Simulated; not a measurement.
**Sensitivity of the gradients in SiC with La replacing Si to the input**

Cell: a supercell of SiC (zinc blende type, F-43m) built from a COD entry, with the ions relaxed around the defect (PBE).

```cif
data_LaSi26C27
_symmetry_space_group_name_H-M 'Cm'
_symmetry_Int_Tables_number 8
_cell_length_a 16.0123
_cell_length_b 9.2447
_cell_length_c 9.2447
_cell_angle_alpha 90.000
_cell_angle_beta 125.264
_cell_angle_gamma 90.000
loop_
_atom_site_label
_atom_site_type_symbol
_atom_site_symmetry_multiplicity
_atom_site_Wyckoff_symbol
_atom_site_fract_x
_atom_site_fract_y
_atom_site_fract_z
La La 2 a 0.0008 0.0000 0.9808
Si2 Si 2 a 0.0018 0.0000 0.6589
Si3 Si 2 a 0.0003 0.0000 0.3346
Si4 Si 4 b 0.1716 0.8296 0.0008
Si5 Si 4 b 0.1670 0.8335 0.6663
Si6 Si 4 b 0.1669 0.8338 0.3361
Si7 Si 4 b 0.3312 0.6687 0.0011
Si8 Si 4 b 0.3299 0.6710 0.6633
Si9 Si 4 b 0.3333 0.6665 0.3351
Si13 Si 2 a 0.3333 0.0000 0.9995
Si14 Si 2 a 0.3330 0.0000 0.6662
Si15 Si 2 a 0.3334 0.0000 0.3337
Si16 Si 4 b 0.4988 0.8376 0.0007
Si17 Si 4 b 0.5003 0.8334 0.6677
Si18 Si 4 b 0.4997 0.8331 0.3338
Si25 Si 2 a 0.6665 0.0000 0.0019
Si26 Si 2 a 0.6666 0.0000 0.6681
Si27 Si 2 a 0.6664 0.0000 0.3347
C28 C 2 a 0.1066 0.0000 0.8975
C29 C 2 a 0.0838 0.0000 0.5800
C30 C 2 a 0.0933 0.0000 0.2821
C31 C 4 b 0.2508 0.8327 0.9161
C32 C 4 b 0.2493 0.8342 0.5813
C33 C 4 b 0.2497 0.8336 0.2504
C34 C 4 b 0.4005 0.6969 0.9036
C35 C 4 b 0.4175 0.6660 0.5868
C36 C 4 b 0.4163 0.6665 0.2511
C40 C 2 a 0.4164 0.0000 0.9159
C41 C 2 a 0.4169 0.0000 0.5839
C42 C 2 a 0.4164 0.0000 0.2499
C43 C 4 b 0.5830 0.8320 0.9179
C44 C 4 b 0.5834 0.8331 0.5841
C45 C 4 b 0.5830 0.8330 0.2506
C52 C 2 a 0.7497 0.0000 0.9181
C53 C 2 a 0.7504 0.0000 0.5857
C54 C 2 a 0.7499 0.0000 0.2518
```

One atom of each set is listed; the run and its k-mesh use a cell of 54 atoms with edges of 9.24, 9.24, 9.24 Å.

Reference run. Level of theory: DFT, PBE, plane waves and PAW, scalar-relativistic, collinear spin, 420 eV cutoff, Γ-centred 3×3×3 k-points, Fermi–Dirac smearing 0.01 eV. Start moments as typed (μB): 1 on each La, none on the rest.

Q: The input is changed as follows: `hamiltonian.xc`: pbe → revpbe. What happens to V_zz (10²¹ V/m²) and η?

A: 

```json
{"site": "La", "V_zz reference": "5.39", "η reference": "0.48", "V_zz changed": "5.47", "η changed": "0.48"}
{"site": "Si2", "V_zz reference": "-2.02", "η reference": "0.27", "V_zz changed": "-2.01", "η changed": "0.27"}
{"site": "Si4", "V_zz reference": "-1.70", "η reference": "0.46", "V_zz changed": "-1.70", "η changed": "0.46"}
{"site": "Si7", "V_zz reference": "-1.42", "η reference": "0.91", "V_zz changed": "-1.42", "η changed": "0.91"}
{"site": "Si14", "V_zz reference": "0.12", "η reference": "0.47", "V_zz changed": "0.12", "η changed": "0.48"}
{"site": "C28", "V_zz reference": "0.23", "η reference": "0.47", "V_zz changed": "0.23", "η changed": "0.51"}
{"site": "C29", "V_zz reference": "-0.74", "η reference": "0.07", "V_zz changed": "-0.73", "η changed": "0.07"}
{"site": "C30", "V_zz reference": "-1.91", "η reference": "0.00", "V_zz changed": "-1.89", "η changed": "0.00"}
{"site": "C31", "V_zz reference": "-0.81", "η reference": "0.15", "V_zz changed": "-0.80", "η changed": "0.16"}
{"site": "C32", "V_zz reference": "-0.68", "η reference": "0.07", "V_zz changed": "-0.68", "η changed": "0.07"}
{"site": "C34", "V_zz reference": "-1.22", "η reference": "0.13", "V_zz changed": "-1.20", "η changed": "0.13"}
{"site": "C40", "V_zz reference": "-0.50", "η reference": "0.07", "V_zz changed": "-0.50", "η changed": "0.08"}
```

The largest change of V_zz is on La, from 5.39 to 5.47. In per cent, |V_zz| changes by +1 on La, 0 on Si (all sites that start above 2). The table leaves out 24 of the 36 sites, with |V_zz| up to 1.56; their tensors move by 0.01 at most along any direction. The statements above cover all sites.

On the reference run: The defect repeats with the cell of 54 atoms, so it feels its images: sites between two images don't show the values beside a lone defect, and zeros or small values of η there can come from the images' arrangement. The centre was started off its lattice site, so that it could distort. The defect cell has no gap above 0.1 eV on its mesh, so the values can hang on the smearing and the k-mesh. Without spin–orbit coupling (the program notes it for La) the gradients can shift by some per cent, and by up to a factor of two, as the program warns. The cell keeps the host's lattice, where the PBE pressure is 11 GPa. The start moments die out, and the run ends without spin.

Cost: of two timed runs behind this (inputs of 54 atoms), the shorter took 3.2 min of wall time and the longer 10 min, on 4 threads of Arm Neoverse V2. Launch command: `dft run input.yaml --threads 4 --pin off --max-ram 8192MiB --backend cpu --events-out ev --progress --plain --runs-dir out`. The machines were shared, so the times are rough. The program was a development build.
